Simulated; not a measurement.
CsCl: strain and displacement

```
CELL_PARAMETERS angstrom
0.00000 3.51000 3.51000
3.51000 0.00000 3.51000
3.51000 3.51000 0.00000
ATOMIC_POSITIONS crystal
Cs 0.00000 0.00000 0.00000
Cl 0.50000 0.50000 0.50000
```

Atoms are numbered in the order listed.

The cell is COD entry 9008620, as deposited and not checked against the literature; nothing was relaxed.

Spin–orbit coupling is left out, though it moves levels of the heavy atoms by tenths of an eV or more.

The calculation used DFT, PBE, all-electron PAW with datasets made for the crystal, scalar-relativistic.

Sampling and basis: a Γ-centred 6×6×6 k mesh, Fermi–Dirac smearing of 0.02 eV, cutoff 200 eV (chosen by the program for this cell), no spin polarisation.

The unchanged cell is at 0.32 GPa, so energy changes include a term −P ΔV where the volume moves.

x, y and z are the Cartesian axes of the cell as listed; fractional coordinates follow a strain, and an engineering shear is twice the off-diagonal strain component.

Vzz stands for the principal value of largest size of the field-gradient tensor, whatever its axis.

Spin–orbit coupling is left out, which moves gradients at and beside heavy atoms by some per cent and at worst by a factor of two.

Problem. With this change (z strained by -2 % at fixed volume), what becomes of the energy and stress and field gradients and gap?

Solution. Energy change +2 meV/atom; stress change (xx, yy, zz, yz, xz, xy) -0.23, -0.23, 0.58, 0.00, 0.00, 0.00 GPa, compression positive; Vzz in 10²¹ V/m²: Cs1 0 → -2.14 (η = 0.00), Cl2 0 → -0.37 (η = 0.00); gap on the k mesh 4.91 → 4.85 eV.

With equal xy, yz and zx engineering shear strains of -4 %: energy change +2 meV/atom; stress change (xx, yy, zz, yz, xz, xy) -0.01, -0.01, -0.01, 0.13, 0.13, 0.13 GPa, compression positive; Vzz in 10²¹ V/m²: Cs1 0 → 1.87 (η = 0.00), Cl2 0 → -0.33 (η = 0.00); gap on the k mesh 4.91 → 4.88 eV.

Problem. With this change (atom 1 (Cs) moved by (0.1155, 0.1155, 0.1155) Å), what becomes of the energy and stress and forces and field gradients and gap?

Solution. Energy change +9 meV/atom; stress change (xx, yy, zz, yz, xz, xy) 0.15, 0.15, 0.15, -0.04, -0.04, -0.04 GPa, compression positive; change of the force on Cs1 (-0.102, -0.102, -0.102) eV/Å; Vzz in 10²¹ V/m²: Cs1 0 → 0.49 (η = 0.00), Cl2 0 → 0.03 (η = 0.00); gap on the k mesh 4.91 → 4.91 eV.

Problem. What force constant does this one finite step give for Cs1 along its displacement (all its periodic images move with it)?

Solution. k = −ΔF·u/|u|² = 0.88 eV/Å², so the force pulls the atom back.

Cost: 4 timed runs behind this (inputs of 2 atoms) took 4.9 to 9 s of wall time each, on one thread (processor not recorded). The program was a development build.
